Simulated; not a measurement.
Sensitivity of the gradients in MgIn2S4 to the input

Cell: a COD entry, its atoms then relaxed with PBE in this cell.

Space group Fd-3m:1 (No. 227); a = 10.6870 Å.

| site | Wyckoff | site symmetry | x | y | z |
| --- | --- | --- | --- | --- | --- |
| Mg | 8b | -43m | 0.0000 | 0.0000 | 0.5000 |
| In | 16c | .-3m | 0.6250 | 0.6250 | 0.1250 |
| S | 32e | .3m | 0.3812 | 0.3812 | 0.8812 |

One atom of each set is listed; the run and its k-mesh use a cell of 14 atoms with edges of 7.56, 7.56, 7.56 Å.

Reference run. The numbers come from a DFT calculation (PBE, plane waves and PAW, scalar-relativistic, 420 eV cutoff, Γ-centred 5×5×5 k-points, Fermi–Dirac smearing 0.02 eV).

Task: The input is changed as follows: `magnetization`: not typed → {spin_polarized: true, initial_magnetization: 7}; `scf.max_iter`: not typed → 60. What happens to V_zz (10²¹ V/m²) and η?

Result: 

```json
{"site": "In", "V_zz reference": "-0.72", "η reference": "0.00", "V_zz changed": "-0.72", "η changed": "0.00"}
{"site": "S", "V_zz reference": "-0.055", "η reference": "0.00", "V_zz changed": "-0.055", "η changed": "0.00"}
```

All printed values agree. Sites without a gradient aren't listed. New warnings: seeded moment not kept.

On the reference run: Without spin–orbit coupling (the program notes it for In) the gradients can shift by some per cent, and by up to a factor of two, as the program warns.

Run times: of two timed runs behind this (inputs of 14 atoms), the shorter took 70 s of wall time and the longer 77 s, on one thread of Arm Neoverse V1. Launch command: `dft run input.yaml --threads 1 --pin off --max-ram 3072MiB --backend cpu --events-out ev --progress --plain --runs-dir out`. The hosts were shared with other jobs. The program was a development build.
